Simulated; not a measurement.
## Calculated with an electronic-structure code: ScH2, single run

Input:

```yaml
crystal:
  lattice:
    - [0.0, 2.401631, 2.401631]
    - [2.401631, 0.0, 2.401631]
    - [2.401631, 2.401631, 0.0]
  atoms:
    - { symbol: Sc, position: [0.0, 0.0, 0.0] }
    - { symbol: H, position: [0.25, 0.25, 0.25] }
    - { symbol: H, position: [0.75, 0.75, 0.75] }
  symmetry: { tolerance: 0.0003 }
kpoints:
  mp_grid: { grid: [6, 6, 6], shift: [0, 0, 0] }
magnetization:
  spin_polarized: false
scf:
  occupations: { method: fermi_dirac }
  algorithm: density_mixing
hamiltonian:
  pseudopotentials: { kind: paw }
  xc: pbe
  hubbard: { sites: [{ species: Sc, l: d, u_eff: 2.0 }], double_counting: amf }
basis:
  ecutwfc: 420
output:
  forces: true
  stress: true
  eigenvalues: true
  write_density: true
  write_potential: true
  elf: true
  volumetric_format: npy
```

The command:

```bash
dft run input.yaml --threads 1 --pin off --max-ram 2560MiB --backend cpu --events-out ev --progress --plain --runs-dir out
```

Origin of the cell: a database entry, scaled a little.

The smearing width isn't typed, so it takes its default of 0.1 eV.

Output (shortened):

```
Sc: projections on atomic orbitals take those of the free atom [Ne] 3s2 3p6 3d1 4s2, of charge +0.00 (hamiltonian.pseudopotentials.projection_atoms); the dataset's partial waves leave at most […]
H: projections on atomic orbitals take those of the free atom 1s1, of charge +0.00 (hamiltonian.pseudopotentials.projection_atoms); the dataset's partial waves leave at most 1.2e-11 of an orb […]
Pseudopotentials: kind: paw
Pseudopotential: Sc, paw, valence charge 11, recommended cutoff 420 eV (normal), Sc.paw
Pseudopotential: H, paw, valence charge 1, recommended cutoff 420 eV (normal), H.paw
Functional definition: PBE
  exchange = pbe_x(kappa = kappa, mu = beta*pi^2/3)
  correlation = pbe_c(beta = beta)
Crystal: 3 atoms, lattice volume = 27.704 Å³
Basis set: ecut = 420 eV, 537 PW (Γ), exchange–correlation on 48×48×48 points (8 copies of the dense FFT grid, shifted against one another)
Bands: 11, of which v1, the nominal top of the filled ones, is band 7 counted from 1 (6 counted from 0)
Symmetry: 48 space group operations
[… 6 lines left out …]
Initial density: superposition of atomic densities (chi_scale 0.1, normalization cell, long waves kept (reshape's long-wave potential 0.00 eV rms))
Functional: x = pbe(κ = 0.804, μ = 0.219515), c = pbe(β = 0.066725)
SCF iter   1: F=—  HF=-2170.232956 eV  Δρ=8.26e-2  dr2=1.81e0
SCF iter   2: F=—  HF=-2169.615173 eV  Δρ=2.00e-2  dr2=8.83e-2
SCF iter   3: F=—  HF=-2169.587081 eV  Δρ=6.07e-3  dr2=8.75e-3
SCF iter   4: F=—  HF=-2169.585654 eV  Δρ=1.20e-3  dr2=2.56e-4
SCF iter   5: F=—  HF=-2169.585647 eV  Δρ=3.36e-4  dr2=3.62e-5
SCF iter   6: F=—  HF=-2169.585634 eV  Δρ=2.63e-5  dr2=2.26e-7
SCF iter   7: F=-2169.585634 eV  HF=-2169.585634 eV  Δρ=4.42e-6  dr2=6.17e-9
SCF 1 converged in 7 iterations: F = -2169.585634 eV  dr2 = 6.17e-9
SCF converged after 7 iterations
Free energy (F): -2169.585634 eV
Harris-Foulkes:  -2169.585634 eV  (|F-HF|=3.55e-9)
Internal energy: -2169.561656 eV  (E = F + TS)
E sigma→0 (E₀):  -2169.573645 eV
Entropy (-TS):   -0.023977 eV (-7.992 meV/atom)
Fermi energy:    9.122943 eV
--- Per-component energies (eV) ---
  E_band       = -171.176906
  E_kinetic    = 290.517973
  E_local      = -850.733440  (includes V_loc(G=0)·N_el)
  E_nonlocal   = 84.010273
  E_hartree    = 288.250024
  E_xc         = -124.051570
  E_vxc        = -154.764534  (∫ρ·V_xc dr)
  E_hubbard    = -0.003109  (on-site DFT+U / exact-exchange correction)
  E_vhub       = -0.006217  (the Hubbard potential's part of the band-sum identity)
  E_paw        = -956.079976  (= ΣΔE_a)
  E_vpaw       = -116.699862  (= ΣTr[D̂ρ^β])
  E_aug_tail   = -0.002639  (compensation charges beyond the density's cutoff)
  E_ewald      = -901.469193
  E_smearing   = -0.023977  (= −TS)
  Σ components = -2169.585634   (vs F -2169.585634, Δ=0.00e0)
DFT+U double counting: amf (around mean field; hamiltonian.hubbard.double_counting)
--- Forces (eV/Å), atoms counted from 1 ---
  atom   1  Sc    -0.000000     0.000000     0.000000
  atom   2  H     -0.000000     0.000000    -0.000000
  atom   3  H     -0.000000     0.000000    -0.000000
  max |Σ_I F_I| component: 5.06e-19 eV/Å
--- Stress (GPa, compression-positive) ---
       -1.483209       0.000000      -0.000000
        0.000000      -1.483209       0.000000
        0.000000       0.000000      -1.483209
  P = ⅓ Tr σ = -1.4832 GPa (-14.832 kbar)
Occupation matrices written to <dir>
```

Caveats: no moments, though an odd count or open d shells may carry them; the k mesh is coarse if the cell is a metal.

The run took 0.81 s on 1 thread of AMD EPYC 9R45 96-Core Processor (Zen 5), with other jobs on the host, peak memory 0.3 GiB, from the program's own first density.
